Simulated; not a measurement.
Bi: the effect of functional

Bi:

```xyz
4
Lattice="-4.4497 4.4497 2.0656 4.4497 -4.4497 2.0656 4.4497 4.4497 -2.0656" Properties=species:S:1:pos:R:3 pbc="T T T"
Bi    3.1535    1.2963    0.0000
Bi    1.2963    3.1535    2.0656
Bi    1.2963    5.7460    0.0000
Bi    3.1535   -1.2963    2.0656
```

This isn't the form of Bi at room conditions, which is rhombohedral.

Alike in all runs:

```yaml
Program: an electronic-structure code
Task: band structure
Potentials_or_basis: all-electron LAPW, scalar-relativistic
Cutoff: 161 eV (chosen from the basis error)
Basis_error_allowed: 0.002 eV/atom
k_mesh: 7 × 7 × 7
Occupations: fermi-dirac, width 0.05 eV
Spin: no spin polarisation
```

Task: One run gave: pressure -0.7 GPa; largest force 0.04 eV/Å. Which functional did it use?
A. PBEsol
B. r2SCAN
C. LDA

Result: B.

```tsv
functional	pressure (GPa)	largest force (eV/Å)
PBEsol	-1.8	0.12
LDA	-2.8	0.16
r2SCAN	-0.7	0.04
```

Wall time of the runs with 4 atoms in the input: LDA band structure, 42 s; PBEsol band structure, 43 s; r2SCAN band structure, 48 s. They ran on 2 threads of Arm Neoverse V2. This isn't a like-for-like benchmark. The hosts were shared, so the times are rough. The program was a development build.
